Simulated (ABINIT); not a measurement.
The system is TePt.

```
Pt Te
1.0
     1.98157    1.14406    6.66103
    -1.98157    1.14406    6.66103
     0.00000   -2.28812    6.66103
Pt Te
2 2
Direct
  0.12967 0.12967 0.12967
  0.87033 0.87033 0.87033
  0.40200 0.40200 0.40200
  0.59800 0.59800 0.59800
```

```yaml
Program: ABINIT 10.8.3 (patched build)
Task: relaxation of cell and atoms
Functional: r2SCAN
Potentials_or_basis: JTH PAW PBE v2.0
Cutoff: 517 eV
k_mesh: 6 × 6 × 6
Occupations: fermi-dirac, width 0.05 eV
Spin: no spin polarisation
```

At the start: pressure 4.4 GPa; volume 22.65 Å³/atom.

Where does the relaxation end?

Over 14 steps the energy falls by 13.5 meV/atom and the volume is 23.83 Å³/atom (+5.2 %); space group R-3m (No. 166, to 0.05 Å).

Step by step:
```
step  energy change (eV)  largest force (eV/Å)  pressure (GPa)  volume (Å³)
   1              0.0000                0.3050            4.41        90.60
   2             -0.0160                0.3515            0.98        91.83
   3             -0.0288                0.1351            1.63        91.76
   4             -0.0343                0.0625            1.60        92.08
   5             -0.0433                0.1568            1.05        93.13
   6             -0.0491                0.0937            0.45        94.21
   7             -0.0499                0.0655           -0.54        94.93
   8             -0.0510                0.0130           -0.13        94.78
   9             -0.0513                0.0174           -0.04        94.76
  10             -0.0526                0.0457            0.21        94.85
  11             -0.0537                0.0341            0.24        95.10
  12             -0.0533                0.0952           -0.09        95.29
  13             -0.0541                0.0262            0.13        95.26
  14             -0.0541                0.0189            0.08        95.30
```

Final structure:
```
CELL_PARAMETERS angstrom
2.00302 1.15645 6.85723
-2.00302 1.15645 6.85723
0.00000 -2.31289 6.85723
ATOMIC_POSITIONS crystal
Pt 0.13122 0.13122 0.13122
Pt 0.86878 0.86878 0.86878
Te 0.40427 0.40427 0.40427
Te 0.59573 0.59573 0.59573
```

Caveat: the PAW data sets were made with another functional, which shifts forces and pressure a little.

Cost: a run of the r2SCAN cell relaxation behind this (4 atoms in its input) needed 21 min of wall time on 4 MPI ranks of AMD EPYC 9R45 (Zen 5). The command was `mpirun --bind-to none -np 4 abinit run.abi > log 2>&1`. The host was shared with other jobs, which can slow a run.
